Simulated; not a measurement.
# Al2O3: gradients and densities at the nuclei, part 3 of 3

Wanted: quadrupolar parameters for every site of Al2O3, with a sense of how robust they are. The cell is a computed entry of the Materials Project. Planned: a single point, then r2SCAN, then a check of width with method with shift.

DFT, PBE, plane-wave PAW, default files, scalar-relativistic, as far as a step names no other.

### 4 Trying other settings (scf.occupations.width removed, scf.occupations.method = tetrahedron_uncorrected, kpoints.mp_grid.shift = [0.5, 0.5, 0.5])

Contents of input.yaml:

```yaml
crystal:
  lattice:
    - [7.114438, 0.0, 0.0]
    - [0.0, 2.913709, 0.0]
    - [-3.085046, 0.0, 13.49418]
  atoms:
    - { symbol: Al, position: [0.173902, 0.75, 0.027844] }
    - { symbol: Al, position: [0.56173, 0.75, 0.112743] }
    - { symbol: Al, position: [0.197621, 0.25, 0.212733] }
    - { symbol: Al, position: [0.81317, 0.25, 0.297612] }
    - { symbol: Al, position: [0.53334, 0.75, 0.412266] }
    - { symbol: Al, position: [0.151336, 0.75, 0.39757] }
    - { symbol: Al, position: [0.848664, 0.25, 0.60243] }
    - { symbol: Al, position: [0.46666, 0.25, 0.587734] }
    - { symbol: Al, position: [0.18683, 0.75, 0.702388] }
    - { symbol: Al, position: [0.802379, 0.75, 0.787267] }
    - { symbol: Al, position: [0.43827, 0.25, 0.887257] }
    - { symbol: Al, position: [0.826098, 0.25, 0.972156] }
    - { symbol: O, position: [0.3421, 0.25, 0.002084] }
    - { symbol: O, position: [0.685303, 0.25, 0.167777] }
    - { symbol: O, position: [0.041029, 0.25, 0.07765] }
    - { symbol: O, position: [0.332954, 0.75, 0.160302] }
    - { symbol: O, position: [0.694871, 0.75, 0.329845] }
    - { symbol: O, position: [0.054582, 0.75, 0.256798] }
    - { symbol: O, position: [0.357763, 0.25, 0.345008] }
    - { symbol: O, position: [0.013262, 0.25, 0.406773] }
    - { symbol: O, position: [0.646096, 0.25, 0.495616] }
    - { symbol: O, position: [0.353904, 0.75, 0.504384] }
    - { symbol: O, position: [0.986738, 0.75, 0.593227] }
    - { symbol: O, position: [0.642237, 0.75, 0.654992] }
    - { symbol: O, position: [0.945418, 0.25, 0.743202] }
    - { symbol: O, position: [0.305129, 0.25, 0.670155] }
    - { symbol: O, position: [0.667046, 0.25, 0.839698] }
    - { symbol: O, position: [0.958971, 0.75, 0.92235] }
    - { symbol: O, position: [0.314697, 0.75, 0.832223] }
    - { symbol: O, position: [0.6579, 0.75, 0.997916] }
kpoints:
  mp_grid: { grid: [4, 8, 2], shift: [0.5, 0.5, 0.5] }
scf:
  occupations: { method: tetrahedron_uncorrected }
hamiltonian:
  xc: pbe
  pseudopotentials: { kind: paw }
output:
  forces: true
  stress: true
  populations: true
  efg:
    quadrupole_moments_barn: { Al: 0.1466, O: -0.02558 }
    contact_densities: true
```

On the command line:

```console
$ dft run input.yaml --threads 1 --pin off --max-ram 2560MiB --backend cpu --events-out ev --progress --plain --runs-dir out
```

Output:

```text
Warning: RAYON_NUM_THREADS=1 ignored (pool sized by the plan → 1); use --threads N
band count auto-derived: 103 (N_el = 144.0; filled up to band 72; 102 by the electrons, moments and atoms)
Engine: dft, x86_64-unknown-linux-gnu
Pseudopotentials: kind: paw
Pseudopotential: Al, paw, valence charge 3, recommended cutoff 420 eV (normal), Al.paw
Pseudopotential: O, paw, valence charge 6, recommended cutoff 420 eV (normal), O.paw
Functional definition: PBE
  parameter kappa = 0.804
  parameter beta = 0.06672455060314922
  exchange = pbe_x(kappa = kappa, mu = beta*pi^2/3)
  correlation = pbe_c(beta = beta)
Crystal: 30 atoms, lattice volume = 279.726 Å³
Basis set: ecut = 420 eV, 5443 PW (Γ), exchange–correlation on 96×40×192 points (8 copies of the dense FFT grid, shifted against one another)
Bands: 103, of which v1, the nominal top of the filled ones, is band 72 counted from 1 (71 counted from 0)
Symmetry: 4 space group operations
Space group: P21/m (ITA 11), of the structure as read, at distance tolerance 6.5e-5 Å
k-points: 16 of 64
Non-local potential: Al, projectors of the file, l = 0: 2, l = 1: 2, l = 2: 1
Non-local potential: O, projectors of the file, l = 0: 2, l = 1: 2, l = 2: 1
PAW form: soft (Blöchl's): semilocal exchange-correlation on the pseudo side does not see the compensation charge
PAW one-centre angular grid: Al, 110 points (default); XC on 64 Gauss nodes
PAW one-centre angular grid: O, 110 points (default); XC on 64 Gauss nodes
Initial density: superposition of atomic densities (neutral atoms: chi_scale 0, normalization atom), corrected by the library's trained network
Initial wavefunctions: pseudopotential atomic-orbital guess
Functional: x = pbe(κ = 0.804, μ = 0.2195149727645171), c = pbe(β = 0.06672455060314922)
SCF iter   1: F=—  HF=-16706.178114 eV  |F-HF|=—  |Δ(HF+E_count)|=         —  Δρ=2.55e-3  dr2=4.89e-2  ethr=1.77e-3  ⟨swp⟩=7.3  Hψ=8119  notcnv=0  defer=156
preconditioner: auto → Resta (q_TF=auto, 2.442 Å⁻¹)  ε∞=3.5  [insulator: Δε(μ)=5.206 eV  Ē_g=16.733 eV  n_scr=70 (ndim 8)  ℏωp=26.6 eV  f_vac=0.005  ε∞_Penn≈3.5]
SCF iter   2: F=—  HF=-16706.170742 eV  |F-HF|=—  |Δ(HF+E_count)|=   7.37e-3  Δρ=1.26e-3  dr2=1.11e-2  ethr=3.39e-5  ⟨swp⟩=2.9  Hψ=2936  notcnv=0  defer=397
SCF iter   3: F=—  HF=-16706.169205 eV  |F-HF|=—  |Δ(HF+E_count)|=   1.54e-3  Δρ=5.65e-4  dr2=1.80e-3  ethr=7.69e-6  ⟨swp⟩=2.6  Hψ=2125  notcnv=0  defer=397
SCF iter   4: F=—  HF=-16706.168845 eV  |F-HF|=—  |Δ(HF+E_count)|=   3.61e-4  Δρ=2.21e-4  dr2=1.14e-4  ethr=1.25e-6  ⟨swp⟩=3.2  Hψ=2223  notcnv=0  defer=397
SCF iter   5: F=—  HF=-16706.168841 eV  |F-HF|=—  |Δ(HF+E_count)|=   4.34e-6  Δρ=1.09e-4  dr2=2.30e-5  ethr=7.92e-8  ⟨swp⟩=2.6  Hψ=2235  notcnv=0  defer=397
SCF iter   6: F=—  HF=-16706.168390 eV  |F-HF|=—  |Δ(HF+E_count)|=   4.50e-4  Δρ=2.16e-5  dr2=8.05e-7  ethr=1.59e-8  ⟨swp⟩=2.2  Hψ=2763  notcnv=0  defer=397
SCF iter   7: F=-16706.168391 eV  HF=-16706.168391 eV  |F-HF|=5.63e-8  |Δ(HF+E_count)|=   3.36e-7  Δρ=6.79e-6  dr2=9.01e-8  ethr=6.94e-11  ⟨swp⟩=13.4  Hψ=8814  notcnv=0
SCF 1 converged in 7 iterations: F = -16706.168391 eV  dr2 = 9.01e-8
SCF converged after 7 iterations
Free energy (F): -16706.168391 eV
Harris-Foulkes:  -16706.168391 eV  (|F-HF|=5.63e-8)
Internal energy: -16706.168391 eV  (E = F + TS)
E sigma→0 (E₀):  -16706.168391 eV
Fermi energy:    6.831196 eV
--- Per-component energies (eV) ---
  E_band       = 44.923920
  E_kinetic    = 3524.739161
  E_local      = -6441.822764  (includes V_loc(G=0)·N_el)
  E_nonlocal   = 972.335897
  E_hartree    = 2383.971778
  E_xc         = -1833.420583
  E_vxc        = -2081.047027  (∫ρ·V_xc dr)
  E_paw        = -8462.674638  (= ΣΔE_a)
  E_vpaw       = -697.270509  (= ΣTr[D̂ρ^β])
  E_aug_tail   = 0.045519  (compensation charges beyond the density's cutoff)
  E_ewald      = -6849.342761
  E_smearing   = -0.000000  (= −TS)
  E_closure    = -0.000000  (closes the sum)
  Σ components = -16706.168391   (vs F -16706.168391, Δ=0.00e0)
--- Forces (eV/Å), atoms counted from 1 ---
  atom   1  Al    -0.00203676     0.00000000    -0.03280219
  atom   2  Al     0.00113112    -0.00000000     0.00915337
  atom   3  Al     0.00721726     0.00000000    -0.00590912
  atom   4  Al     0.02895839    -0.00000000     0.00762047
  atom   5  Al     0.01477542     0.00000000    -0.02757810
  atom   6  Al    -0.04279500     0.00000000    -0.07201986
  atom   7  Al     0.04279500    -0.00000000     0.07201986
  atom   8  Al    -0.01477542    -0.00000000     0.02757810
  atom   9  Al    -0.02895839     0.00000000    -0.00762047
  atom  10  Al    -0.00721726    -0.00000000     0.00590912
  atom  11  Al    -0.00113112     0.00000000    -0.00915337
  atom  12  Al     0.00203676    -0.00000000     0.03280219
  atom  13  O      0.00116344     0.00000000    -0.04916412
  atom  14  O      0.00116801     0.00000000    -0.01192283
  atom  15  O      0.03219062     0.00000000    -0.00732370
  atom  16  O      0.02930312     0.00000000    -0.01847925
  atom  17  O     -0.02658273    -0.00000000     0.02471330
  atom  18  O      0.03338778     0.00000000    -0.00181959
  atom  19  O      0.06600514     0.00000000    -0.00045394
  atom  20  O      0.01423949    -0.00000000     0.01766430
  atom  21  O     -0.00394287     0.00000000    -0.01273677
  atom  22  O      0.00394287    -0.00000000     0.01273677
  atom  23  O     -0.01423949     0.00000000    -0.01766430
  atom  24  O     -0.06600514    -0.00000000     0.00045394
  atom  25  O     -0.03338778    -0.00000000     0.00181959
  atom  26  O      0.02658273     0.00000000    -0.02471330
  atom  27  O     -0.02930312    -0.00000000     0.01847925
  atom  28  O     -0.03219062    -0.00000000     0.00732370
  atom  29  O     -0.00116801    -0.00000000     0.01192283
  atom  30  O     -0.00116344    -0.00000000     0.04916412
  max |Σ_I F_I| component: 9.32e-18 eV/Å
--- Stress (GPa, compression-positive) ---
        0.155234       0.000000       0.016052
        0.000000      -0.032348       0.000000
        0.016087       0.000000       0.206360
  P = ⅓ Tr σ = 0.1097 GPa (1.097 kbar)
--- PAW observables at the nuclei: V_zz in 10²¹ V/m², potentials from the cell's mean, atoms counted from 1 ---
  atom   1  Al V_zz =    +1.284096   η = 0.9576   by run symmetry: allowed   C_q = +4.5518 MHz
            electrostatic potential = -1229.722442 V   contact ρ = 10078.498329 e/Å³
  atom   2  Al V_zz =    +2.528854   η = 0.0093   by run symmetry: allowed   C_q = +8.9642 MHz
            electrostatic potential = -1229.884230 V   contact ρ = 10079.492551 e/Å³
  atom   3  Al V_zz =    +0.675808   η = 0.5514   by run symmetry: allowed   C_q = +2.3956 MHz
            electrostatic potential = -1229.536866 V   contact ρ = 10078.201046 e/Å³
  atom   4  Al V_zz =    +3.372357   η = 0.7176   by run symmetry: allowed   C_q = +11.9542 MHz
            electrostatic potential = -1230.315548 V   contact ρ = 10079.398234 e/Å³
  atom   5  Al V_zz =    -1.757518   η = 0.3546   by run symmetry: allowed   C_q = -6.2300 MHz
            electrostatic potential = -1229.838594 V   contact ρ = 10078.380312 e/Å³
  atom   6  Al V_zz =    +3.062023   η = 0.1655   by run symmetry: allowed   C_q = +10.8542 MHz
            electrostatic potential = -1230.499005 V   contact ρ = 10079.549214 e/Å³
  atom   7  Al V_zz =    +3.062023   η = 0.1655   by run symmetry: allowed   C_q = +10.8542 MHz
            electrostatic potential = -1230.499005 V   contact ρ = 10079.549214 e/Å³
  atom   8  Al V_zz =    -1.757518   η = 0.3546   by run symmetry: allowed   C_q = -6.2300 MHz
            electrostatic potential = -1229.838594 V   contact ρ = 10078.380312 e/Å³
  atom   9  Al V_zz =    +3.372357   η = 0.7176   by run symmetry: allowed   C_q = +11.9542 MHz
            electrostatic potential = -1230.315548 V   contact ρ = 10079.398234 e/Å³
  atom  10  Al V_zz =    +0.675808   η = 0.5514   by run symmetry: allowed   C_q = +2.3956 MHz
            electrostatic potential = -1229.536866 V   contact ρ = 10078.201046 e/Å³
  atom  11  Al V_zz =    +2.528854   η = 0.0093   by run symmetry: allowed   C_q = +8.9642 MHz
            electrostatic potential = -1229.884230 V   contact ρ = 10079.492551 e/Å³
  atom  12  Al V_zz =    +1.284096   η = 0.9576   by run symmetry: allowed   C_q = +4.5518 MHz
            electrostatic potential = -1229.722442 V   contact ρ = 10078.498329 e/Å³
  atom  13  O  V_zz =    -2.223753   η = 0.6169   by run symmetry: allowed   C_q = +1.3754 MHz
            electrostatic potential = -623.682230 V   contact ρ = 2155.490579 e/Å³
  atom  14  O  V_zz =    -6.233963   η = 0.4000   by run symmetry: allowed   C_q = +3.8558 MHz
            electrostatic potential = -624.154404 V   contact ρ = 2154.088557 e/Å³
  atom  15  O  V_zz =    +2.747071   η = 0.5163   by run symmetry: allowed   C_q = -1.6991 MHz
            electrostatic potential = -624.044973 V   contact ρ = 2154.822509 e/Å³
  atom  16  O  V_zz =    +3.579025   η = 0.4601   by run symmetry: allowed   C_q = -2.2137 MHz
            electrostatic potential = -623.834698 V   contact ρ = 2154.907712 e/Å³
  atom  17  O  V_zz =    -6.682718   η = 0.4378   by run symmetry: allowed   C_q = +4.1334 MHz
            electrostatic potential = -624.458864 V   contact ρ = 2153.806623 e/Å³
  atom  18  O  V_zz =    -3.050822   η = 0.0302   by run symmetry: allowed   C_q = +1.8870 MHz
            electrostatic potential = -624.068017 V   contact ρ = 2155.656844 e/Å³
  atom  19  O  V_zz =    -3.504030   η = 0.3604   by run symmetry: allowed   C_q = +2.1673 MHz
            electrostatic potential = -623.983807 V   contact ρ = 2155.557255 e/Å³
  atom  20  O  V_zz =    -4.224412   η = 0.1806   by run symmetry: allowed   C_q = +2.6129 MHz
            electrostatic potential = -624.699163 V   contact ρ = 2154.776900 e/Å³
  atom  21  O  V_zz =    +2.920010   η = 0.6933   by run symmetry: allowed   C_q = -1.8061 MHz
            electrostatic potential = -623.897965 V   contact ρ = 2154.579378 e/Å³
  atom  22  O  V_zz =    +2.920010   η = 0.6933   by run symmetry: allowed   C_q = -1.8061 MHz
            electrostatic potential = -623.897965 V   contact ρ = 2154.579378 e/Å³
  atom  23  O  V_zz =    -4.224412   η = 0.1806   by run symmetry: allowed   C_q = +2.6129 MHz
            electrostatic potential = -624.699163 V   contact ρ = 2154.776900 e/Å³
  atom  24  O  V_zz =    -3.504030   η = 0.3604   by run symmetry: allowed   C_q = +2.1673 MHz
            electrostatic potential = -623.983807 V   contact ρ = 2155.557255 e/Å³
  atom  25  O  V_zz =    -3.050822   η = 0.0302   by run symmetry: allowed   C_q = +1.8870 MHz
            electrostatic potential = -624.068017 V   contact ρ = 2155.656844 e/Å³
  atom  26  O  V_zz =    -6.682718   η = 0.4378   by run symmetry: allowed   C_q = +4.1334 MHz
            electrostatic potential = -624.458864 V   contact ρ = 2153.806623 e/Å³
  atom  27  O  V_zz =    +3.579025   η = 0.4601   by run symmetry: allowed   C_q = -2.2137 MHz
            electrostatic potential = -623.834698 V   contact ρ = 2154.907712 e/Å³
  atom  28  O  V_zz =    +2.747071   η = 0.5163   by run symmetry: allowed   C_q = -1.6991 MHz
            electrostatic potential = -624.044973 V   contact ρ = 2154.822509 e/Å³
  atom  29  O  V_zz =    -6.233963   η = 0.4000   by run symmetry: allowed   C_q = +3.8558 MHz
            electrostatic potential = -624.154404 V   contact ρ = 2154.088557 e/Å³
  atom  30  O  V_zz =    -2.223753   η = 0.6169   by run symmetry: allowed   C_q = +1.3754 MHz
            electrostatic potential = -623.682230 V   contact ρ = 2155.490579 e/Å³
--- Band table (eV; the first three rows and the last of 16) ---
  k-point 0: bands = ["-12.2718", "-12.1307", "-11.6052", "-11.3660", "-11.2414", "-11.0138", "-10.8063", "-10.7135", "-10.5144", "-10.3304", "-10.2671", "-10.1405", "-10.0469", "-9.9672", "-9.8531", "-9.7542", "-9.4948", "-9.4694", "0.4001", "0.6608", "0.8168", "0.9964", "1.0651", "1.1978", "1.5587", "1.8068", "1.9338", "2.2369", "2.6236", "2.7413", "2.8394", "2.8836", "3.2299", "3.4788", "3.6298", "3.6800", "3.7615", "3.8098", "3.9169", "4.0809", "4.1373", "4.2815", "4.2980", "4.3942", "4.4843", "4.5646", "4.6485", "4.6659", "4.7830", "4.9392", "5.0014", "5.1011", "5.2387", "5.2859", "5.3323", "5.3892", "5.4079", "5.4836", "5.5088", "5.5761", "5.6718", "5.7619", "5.8533", "5.8784", "6.0260", "6.1215", "6.2033", "6.2672", "6.3152", "6.5366", "6.7798", "6.8154", "11.9861", "12.6215", "13.6605", "14.1539", "14.4108", "14.6544", "15.2553", "15.4697", "15.5101", "15.5679", "15.8994", "15.9555", "16.0203", "16.0850", "16.2561", "16.6955", "16.8743", "16.9680", "17.2308", "17.3673", "17.6127", "17.9951", "18.2609", "18.5604", "18.6685", "19.0412", "19.3585", "19.5013", "19.8412", "19.8861", "20.0035"]
  k-point 1: bands = ["-12.2903", "-12.0882", "-11.6814", "-11.3210", "-11.2084", "-10.9711", "-10.9293", "-10.6087", "-10.4902", "-10.4429", "-10.2714", "-10.1345", "-10.0157", "-9.9647", "-9.8534", "-9.7388", "-9.4969", "-9.4798", "0.4009", "0.6618", "0.8426", "0.9528", "1.0338", "1.2775", "1.4891", "1.8127", "2.0211", "2.1908", "2.5726", "2.7577", "2.8675", "2.9952", "3.1418", "3.3316", "3.6154", "3.6681", "3.7964", "3.8949", "3.9560", "4.0479", "4.1392", "4.2600", "4.3684", "4.4334", "4.4769", "4.5728", "4.6394", "4.7316", "4.8547", "4.8833", "4.9496", "5.0718", "5.1833", "5.2269", "5.3061", "5.3729", "5.3874", "5.4484", "5.5568", "5.6019", "5.6236", "5.7860", "5.8745", "5.9426", "6.0824", "6.1130", "6.1777", "6.2794", "6.3363", "6.5140", "6.7494", "6.8312", "11.9059", "12.8096", "13.5065", "14.1423", "14.5111", "14.5895", "15.2676", "15.4670", "15.5194", "15.5282", "15.8811", "15.9425", "16.0255", "16.1796", "16.3218", "16.6476", "16.8178", "16.9994", "17.2738", "17.3799", "17.4999", "17.9875", "18.2817", "18.5301", "18.7526", "19.0110", "19.3358", "19.5426", "19.7576", "19.8894", "20.0064"]
  k-point 2: bands = ["-12.0020", "-11.8727", "-11.3843", "-11.1491", "-11.0340", "-10.8353", "-10.6415", "-10.5730", "-10.3987", "-10.2409", "-10.1875", "-10.0557", "-9.9473", "-9.8825", "-9.8168", "-9.7736", "-9.5091", "-9.4744", "0.6011", "0.8341", "0.9885", "1.0859", "1.1567", "1.2581", "1.5772", "1.7523", "1.9470", "2.1258", "2.2977", "2.4635", "2.5717", "2.6920", "2.7393", "2.9488", "3.0576", "3.1842", "3.2301", "3.3317", "3.3928", "3.6072", "3.7103", "3.7872", "3.9842", "4.1600", "4.1763", "4.2254", "4.3141", "4.3192", "4.5117", "4.5660", "4.6257", "4.7931", "4.9183", "5.0026", "5.0356", "5.1470", "5.2561", "5.3814", "5.4040", "5.5311", "5.5561", "5.6252", "5.7437", "5.8300", "6.0623", "6.0941", "6.1975", "6.2629", "6.2909", "6.5346", "6.6889", "6.7534", "12.9791", "13.4408", "14.2878", "14.7593", "15.1040", "15.3691", "15.7840", "15.8882", "16.0720", "16.3636", "16.4637", "16.6290", "16.7909", "16.8822", "16.9808", "17.1619", "17.3367", "17.4167", "17.6727", "17.8069", "17.9914", "18.1445", "18.2788", "18.4051", "18.5506", "18.8097", "18.8790", "19.1333", "19.2739", "19.4700", "19.5326"]
  k-point 15: bands = ["-10.8795", "-10.8049", "-10.6848", "-10.4899", "-10.4339", "-10.3896", "-10.3474", "-10.3256", "-10.1554", "-10.1230", "-10.0411", "-9.9797", "-9.9525", "-9.9269", "-9.7040", "-9.6859", "-9.6150", "-9.5740", "0.3706", "0.4230", "0.6759", "0.7365", "0.8286", "0.8433", "1.1021", "1.1505", "1.3625", "1.3854", "1.5405", "1.5751", "1.6519", "1.8831", "1.9171", "2.0049", "2.1632", "2.2608", "2.6829", "2.7943", "3.0180", "3.0530", "3.3610", "3.4864", "3.5716", "3.6713", "3.7223", "3.8103", "3.9407", "4.1605", "4.3496", "4.4375", "4.6414", "4.7026", "4.7881", "4.8745", "4.9132", "5.0498", "5.1130", "5.1634", "5.2901", "5.4240", "5.4579", "5.5592", "5.6163", "5.6927", "5.7140", "5.8066", "5.8936", "5.9581", "6.1241", "6.1659", "6.2878", "6.3710", "14.6094", "14.6401", "14.8824", "14.9691", "15.5103", "15.6765", "15.8577", "15.8712", "15.9664", "16.2076", "16.2801", "16.5901", "16.7439", "16.9618", "17.0765", "17.2698", "17.3184", "17.5210", "17.7119", "17.8686", "18.0378", "18.0844", "18.5189", "18.6804", "18.8599", "19.0071", "19.0671", "19.2097", "19.2295", "19.3873", "19.4515"]
--- Löwdin populations: 30 sites ---
  site symbol       q [e]
     0     Al      1.7278
     1     Al      1.6712
     2     Al      1.7357
     3     Al      1.6659
     4     Al      1.7171
     5     Al      1.6896
     6     Al      1.6896
     7     Al      1.7171
     8     Al      1.6659
     9     Al      1.7357
    10     Al      1.6712
    11     Al      1.7278
    12      O      6.7774
    13      O      6.8329
    14      O      6.7946
    15      O      6.7876
    16      O      6.8382
    17      O      6.7833
    18      O      6.7725
    19      O      6.8264
    20      O      6.7929
    21      O      6.7929
    22      O      6.8264
    23      O      6.7725
    24      O      6.7833
    25      O      6.8382
    26      O      6.7876
    27      O      6.7946
    28      O      6.8329
    29      O      6.7774
  spilling = 0.008150 (of n_electrons = 144.000000)
```

It took 15 s on 1 thread of AMD EPYC 9R45 (Zen 5), shared host; peak memory 0.81 GiB.

At the end: gap on the mesh 5.07 eV, largest force 0.084 eV/Å, pressure 0.1 GPa.

Beside the values of step 2 (V_zz in 10²¹ V/m²; 11 of 15 rows, with the four largest changes of size):

```csv
site,atoms,"V_zz, PBE","V_zz, new settings","η, PBE","η, new settings"
Al1,"1, 12",1.28,1.28,0.96,0.96
Al2,"2, 11",2.53,2.53,0.01,0.01
Al3,"3, 10",0.68,0.68,0.55,0.55
Al4,"4, 9",3.37,3.37,0.72,0.72
Al5,"5, 8",-1.76,-1.76,0.35,0.35
Al6,"6, 7",3.06,3.06,0.17,0.17
O13,"13, 30",-2.22,-2.22,0.62,0.62
O14,"14, 29",-6.23,-6.23,0.40,0.40
O15,"15, 28",2.75,2.75,0.52,0.52
O18,"18, 25",-3.05,-3.05,0.03,0.03
O21,"21, 22",2.92,2.92,0.69,0.69
```

The sizes of the gradients above 0.15 moved by less than 0.1 % at any site. The free energy stayed within 0.1 meV/atom.

### 5 Spectra that follow from step 2

²⁷Al (I = 5/2, Q = 146.6 mb) in zero field: pure quadrupole lines, for atoms at rest. Strengths are squared matrix elements for a powder, against the strongest line of the same site.

| site | count | line (MHz) | strength |
| --- | --- | --- | --- |
| Al1 | 2 | 1.17 | 1.00 |
| Al1 | 2 | 1.21 | 0.98 |
| Al1 | 2 | 2.38 | 0.06 |
| Al2 | 2 | 1.34 | 1.00 |
| Al2 | 2 | 2.69 | 0.63 |
| Al3 | 2 | 0.462 | 1.00 |
| Al3 | 2 | 0.683 | 0.78 |
| Al3 | 2 | 1.15 | 0.04 |
| Al4 | 2 | 2.60 | 1.00 |
| Al4 | 2 | 3.31 | 0.86 |
| Al4 | 2 | 5.92 | 0.05 |
| Al5 | 2 | 1.05 | 1.00 |
| Al5 | 2 | 1.83 | 0.70 |
| Al6 | 2 | 1.68 | 1.00 |
| Al6 | 2 | 3.24 | 0.64 |

### 6 What came out

This closing draws on all 3 parts.

| quantity | value |
| --- | --- |
| state (step 2) | gap on the mesh 4.68 eV, largest force 0.084 eV/Å, pressure 0.1 GPa |
| V_zz by site, step 2 (10²¹ V/m²) | O17 -6.68, Al4 3.37 (the largest of each element) |
| largest C_Q in size, step 2 | 12.0 MHz, ²⁷Al at Al4 |
| step 3 (functional r2SCAN) against step 2 | 0.9 % in the median, 4 % at the site that moves most (small gradients counted from 0.15; Al3, 0.68 to 0.65) |
| step 4 (scf.occupations.width removed, scf.occupations.method = tetrahedron_uncorrected, kpoints.mp_grid.shift = [0.5, 0.5, 0.5]) against step 2 | less than 0.1 % at any site |

Site O17 (3 Al at 1.79 Å; also 2 Al at 2.94–3.17 Å) carries the largest gradient. Going from PBE to r2SCAN moves the gradients by up to 4 % at the worst site (0.9 % in the median). The ²⁷Al zero-field lines reach up to 5.92 MHz, for nuclei at rest; thermal motion mostly lowers such lines a little.

These are semilocal Kohn-Sham gaps, which aren't the measured quantity. Such gaps usually fall short of the measured ones.
